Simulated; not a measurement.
# How much do the gradients of V₂Pb₃O₈ depend on the method?

Cell: a Materials Project structure (computed, not necessarily an observed phase).

```cif
data_V2Pb3O8
_symmetry_space_group_name_H-M 'R-3m:H'
_symmetry_Int_Tables_number 166
_cell_length_a 5.8132
_cell_length_b 5.8132
_cell_length_c 20.2759
_cell_angle_alpha 90.000
_cell_angle_beta 90.000
_cell_angle_gamma 120.000
loop_
_atom_site_label
_atom_site_type_symbol
_atom_site_symmetry_multiplicity
_atom_site_Wyckoff_symbol
_atom_site_fract_x
_atom_site_fract_y
_atom_site_fract_z
V V 6 c 0.0000 0.0000 0.5955
Pb3 Pb 6 c 0.0000 0.0000 0.7991
Pb5 Pb 3 a 0.0000 0.0000 0.0000
O6 O 6 c 0.0000 0.0000 0.6804
O8 O 18 h 0.1647 0.8353 0.5672
```

One atom of each set is listed; the run and its k-mesh use a cell of 13 atoms with edges of 7.55, 7.55, 7.55 Å.

First run. The numbers come from a DFT calculation (PBE, plane waves and PAW, scalar-relativistic, 420 eV cutoff, Γ-centred 4×4×4 k-points, Fermi–Dirac smearing 0.02 eV).

```tsv
site	V_zz (10²¹ V/m²)	η
V	-0.28	0.00
Pb3	-22.8	0.00
Pb5	-25.1	0.00
O6	2.89	0.00
O8	-1.48	0.65
```

Second run. The same atoms and settings, except that the functional is r2SCAN and the cutoff is 500 eV.

**Question.** Given the first result, estimate the second.

**Answer.** 

| site | V_zz | η | change of V_zz |
| --- | --- | --- | --- |
| V | -0.28 | 0.00 | 0.00 |
| Pb3 | -22.4 | 0.00 | +0.39 |
| Pb5 | -23.8 | 0.00 | +1.31 |
| O6 | 3.07 | 0.00 | +0.18 |
| O8 | -1.59 | 0.84 | -0.11 |

The largest change of V_zz is on Pb5, from -25.1 to -23.8. In per cent, |V_zz| changes by -5 to -2 on Pb, +6 to +7 on O (all sites that start above 0.5). Where |V_zz| stays above 0.1, η moves most on O8, from 0.65 to 0.84.

Spin–orbit coupling is left out, which by the program's warning shifts gradients at and beside Pb by some per cent, and by up to a factor of two.
For the first run: The largest force is 0.9 eV/Å, so the atoms aren't at the calculated equilibrium and relaxing them would move these values.
For the second run: At this cell the r2SCAN pressure is -7 GPa, so with r2SCAN the cell would shrink if it were relaxed. The entry's cell may itself be off. The largest force is 1.2 eV/Å, so the atoms aren't at the calculated equilibrium and relaxing them would move these values.

Of two timed runs behind this (inputs of 13 atoms), the shorter needed 14 s of wall time and the longer 37 s, on one thread of Arm Neoverse V2. Launch command: `dft run input.yaml --threads 1 --pin off --max-ram 2560MiB --backend cpu --events-out ev --progress --plain --runs-dir out`. The hosts were shared, so the times are rough. The program was a development build.
